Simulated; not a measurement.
# What is wrong with this input? (Hf3N2)

Intended: Hf3N2, r2SCAN, plane waves and PAW. The input:

```yaml
crystal:
  lattice:
    - [3.0224784475, 1.7450287453, 14.6545356701]
    - [-3.0224784475, 1.7450287453, 14.6545356701]
    - [0.0, -3.4900574906, 14.6545356701]
  atoms:
    - { symbol: Hf, position: [0.77941866, 0.77941866, 0.77941866] }
    - { symbol: Hf, position: [0.22058134, 0.22058134, 0.22058134] }
    - { symbol: Hf, position: [0.0, 0.0, 0.0] }
    - { symbol: "N", position: [0.61191553, 0.61191553, 0.61191553] }
    - { symbol: "N", position: [0.38808447, 0.38808447, 0.38808447] }
basis:
  ecutwfc: 500
kpoints:
  mp_grid: { grid: [6, 6, 6] }
hamiltonian:
  xc: r2scan
scf:
  occupations: { method: gaussian, width: 0.1 }
  max_iter: 97
output:
  forces: true
  stress: true
  eigenvalues: true
```

Command:

```bash
dft run input.yaml --threads 1 --pin off --max-ram 2560MiB --backend cpu --events-out ev --progress --plain --runs-dir out
```

The program printed (HF is the Harris–Foulkes energy, dr2 the density residual in eV):

```text
basis.fft_grid_basis auto: the FFT boxes are laid along the combinations [[1, 0, -1], [0, 1, -1], [0, 0, 1]] of the cell's own vectors, 6.045, 6.045 and 15.064 Å long. The dense box has 45×45×120 points. Along the cell's own vectors, as sized, it would have 120×120×120, 7.11 times as many. Of the 12 symmetry operations that the crystal satisfies within crystal.symmetry.tolerance (time reversal apart …
band count auto-derived: 57, from the close of a first SCF at 53 (N_el = 88.0; filled up to band 44; 53 by the electrons, moments and atoms)
Pseudopotential: Hf, paw, valence charge 26, recommended cutoff 500 eV (meta_gga)
Pseudopotential: N, paw, valence charge 5, recommended cutoff 500 eV (meta_gga)
Crystal: 5 atoms, lattice volume = 463.756 Å³
Basis set: ecut = 500 eV, 11729 PW (Γ), FFT grids on a1−a3, a2−a3, a3, exchange–correlation on 180×180×480 points (64 copies of the dense FFT grid, shifted against one another)
Bands: 53, of which v1, the nominal top of the filled ones, is band 44 counted from 1 (43 counted from 0)
Symmetry: 12 space group operations
Space group: R-3m (ITA 166), of the structure as read, at distance tolerance 7.7e-5 Å
k-points: 32 of 216
PAW frozen core: Hf, regenerated for the run's functional (the file was generated under x = pbe(κ = 0.804, μ = 0.2195), c = pbe(β = 0.0667))
PAW frozen core: N, regenerated for the run's functional (the file was generated under x = pbe(κ = 0.804, μ = 0.2195), c = pbe(β = 0.0667))
Initial density: superposition of atomic densities, corrected by the library's trained network
SCF iter   1: HF=-47935.866388 eV  Δρ=5.57e-2  dr2=4.63e1  dr2_τ=1.71e0
SCF iter   2: HF=-47951.268103 eV  Δρ=1.57e-1  dr2=4.43e2  dr2_τ=2.36e1  recentre
SCF iter   3: HF=-47936.425574 eV  Δρ=3.20e-2  dr2=5.12e1  dr2_τ=2.58e0
SCF iter   4: HF=-47935.140947 eV  Δρ=1.94e-2  dr2=1.72e1  dr2_τ=3.70e-1
   ...
SCF iter  17: HF=-47934.660530 eV  Δρ=2.31e-5  dr2=7.67e-6  dr2_τ=3.35e-7
SCF iter  18: HF=-47934.660530 eV  Δρ=6.70e-6  dr2=5.55e-7  dr2_τ=2.29e-8
SCF iter  19: F=-47934.660530 eV  HF=-47934.660530 eV  Δρ=2.01e-6  dr2=3.86e-8  dr2_τ=9.43e-10
SCF 1, on 53 bands, converged in 19 iterations: F = -47934.660530 eV; the run's SCF on all bands comes behind
The result of the SCF on 53 bands, without a stress, told ahead of the SCF on all bands, whose result is the run's:
SCF converged after 19 iterations
Free energy (F): -47934.660530 eV
E sigma→0 (E₀):  -47934.605102 eV
Entropy (-TS):   -0.110855 eV (-22.171 meV/atom)
Fermi energy:    -0.019832 eV
--- Forces (eV/Å), atoms counted from 1 ---
  atom   1  Hf    -0.00000000    -0.00000000    -0.69868920
  atom   2  Hf     0.00000000     0.00000000     0.69868920
  atom   3  Hf     0.00000000     0.00000000    -0.00000000
  atom   4  N     -0.00000000     0.00000000     0.06849659
  atom   5  N      0.00000000    -0.00000000    -0.06849659
```

Problem. The run converged, but its numbers aren't those of the intended crystal and state. Why?

Solution. The fault is lattice vectors in bohr read as angstrom. Every length is 1.89 times too long, so the atoms are nearly free. The cure is the vectors in angstrom.

The change to the input (which also takes the mesh and iteration limit of the reference run):

```diff
 crystal:
   lattice:
-    - [3.0224784475, 1.7450287453, 14.6545356701]
-    - [-3.0224784475, 1.7450287453, 14.6545356701]
-    - [0.0, -3.4900574906, 14.6545356701]
+    - [1.5994260774, 0.9234290764, 7.7548432223]
+    - [-1.5994260774, 0.9234290764, 7.7548432223]
+    - [0.0, -1.8468581527, 7.7548432223]
 kpoints:
-  mp_grid: { grid: [6, 6, 6] }
+  mp_grid: { grid: [12, 12, 12] }
 scf:
-  max_iter: 97
```

With the mended input the run converges and gives a pressure of 1.99 GPa, a largest force of 0.131 eV/Å, no gap. The faulty run's energy lay 8.45 eV per atom higher.

Time of the mended run: 65 s on 1 thread of Oxide Virtual Turin-like Processor (Zen 5), on a shared host, peak memory 0.96 GiB.